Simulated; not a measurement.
Runs of the program on VRu. It takes space group Pm-3m (No. 221, cubic). The conventional cell has a = 2.990 Å, b = 2.990 Å, c = 2.990 Å, α = 90.00°, β = 90.00°, γ = 90.00°. Around Ru (site symmetry m-3m) lie 8 V at 2.59 Å. Around V (site symmetry m-3m) lie 8 Ru at 2.59 Å.

```tsv
spin	fixed moment (μB)	pressure (GPa)	moment (μB)
collinear, ferromagnetic start	0.8	5.2	0.80
collinear, ferromagnetic start	3.8	28.1	3.80
collinear, ferromagnetic start	6.0	61.4	6.00
collinear, ferromagnetic start	2.2	12.7	2.20
collinear, ferromagnetic start	3.0	(a)	3.00
collinear, ferromagnetic start	1.5	(b)	1.50
collinear, ferromagnetic start	4.5	37.1	4.50
collinear, program default start	0.0	3.9	0.00
```

Alike in all rows: task single point; level PBE; potentials or basis built-in PAW; cell as given; k mesh 8 × 8 × 8; cutoff (eV) 420; smearing fermi-dirac 0.05 eV.

Fill in the values left out.

(a) 19.7; (b) 8.4.

Caveats: the total moment is fixed, so each spin has its own Fermi level; the thresholds are loose for stress; the pressure on the cell as given is tens of GPa (some runs).

Run times: 8 timed runs behind this (PBE single point; inputs of 2 atoms) took 0.84 to 1.7 s of wall time each (median 1.5 s), on 2 threads of Arm Neoverse V1. The hosts were shared with other jobs. The program was a development build.
